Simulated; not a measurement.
ZrRu: competing structures

Theory: DFT PBE, scalar-relativistic, plane waves, PAW. Settings: cutoff 420 eV, Γ-centred meshes no coarser than 0.19 Å⁻¹ for metals and 0.3 Å⁻¹ for insulators (2π included), Gaussian smearing.

Temperature and zero-point effects are left out. Larger cells and other orderings weren't all tried, so the list isn't exhaustive. For metals, differences of a few meV/atom aren't resolved. No run is spin-polarised.

```tsv
#	started from	space group	atoms	V (Å³/atom)	ΔE (meV/atom)	gap on mesh (eV)
1	database cell	Pm-3m (No. 221)	2	17.5	0	0.00
2	nickel arsenide type, changed	P6_3/mmc (No. 194)	4	18.2	466	0.00
3	CuPt (L1_1) type	R-3m (No. 166)	2	18.1	468	0.00
4	sites of a reported CoO cell, changed	Fm-3m (No. 225)	2	19.2	700	0.00
5	zinc blende type	F-43m (No. 216)	2	25.1	1551	0.00
```

The lowest structure: Space group Pm-3m (No. 221), cubic, a = 3.270 Å. Around Zr lie 8 Ru at 2.83 Å and 6 Zr at 3.27 Å; Ru has 8 Zr at 2.83 Å and 6 Ru at 3.27 Å. Its energy against the elements is -0.65 eV/atom. The zero of energy is the lowest elemental structures computed at the same level; no fitted shifts are applied.

```cif
data_structure
_symmetry_space_group_name_H-M 'Pm-3m'
_symmetry_Int_Tables_number 221
_cell_length_a 3.2700
_cell_length_b 3.2700
_cell_length_c 3.2700
_cell_angle_alpha 90.000
_cell_angle_beta 90.000
_cell_angle_gamma 90.000
_cell_volume 34.96
loop_
_atom_site_label
_atom_site_type_symbol
_atom_site_symmetry_multiplicity
_atom_site_Wyckoff_symbol
_atom_site_fract_x
_atom_site_fract_y
_atom_site_fract_z
_atom_site_occupancy
Zr1 Zr 1 b 0.50000 0.50000 0.50000 1
Ru1 Ru 1 a 0.00000 0.00000 0.00000 1
```

The second: Space group P6_3/mmc (No. 194), hexagonal, a = 3.219 Å, c = 8.131 Å. Zr is coordinated by 6 Ru at 2.75 Å and 6 Zr at 3.22 Å; Ru has 6 Zr at 2.75 Å and 6 Ru at 3.22 Å.

Timing: 12 of the runs behind this (inputs of 2 to 4 atoms) needed 5.1 s to 2.7 min of wall time each (median 36 s), on 1 to 4 threads of various Arm Neoverse and Intel Xeon processors (where recorded). Launch command of the longest: `dft run input.yaml --threads 1 --pin off --max-ram 2560MiB --backend cpu --events-out ev --progress --plain --runs-dir out`. Some hosts were shared with other jobs. The program was a development build.
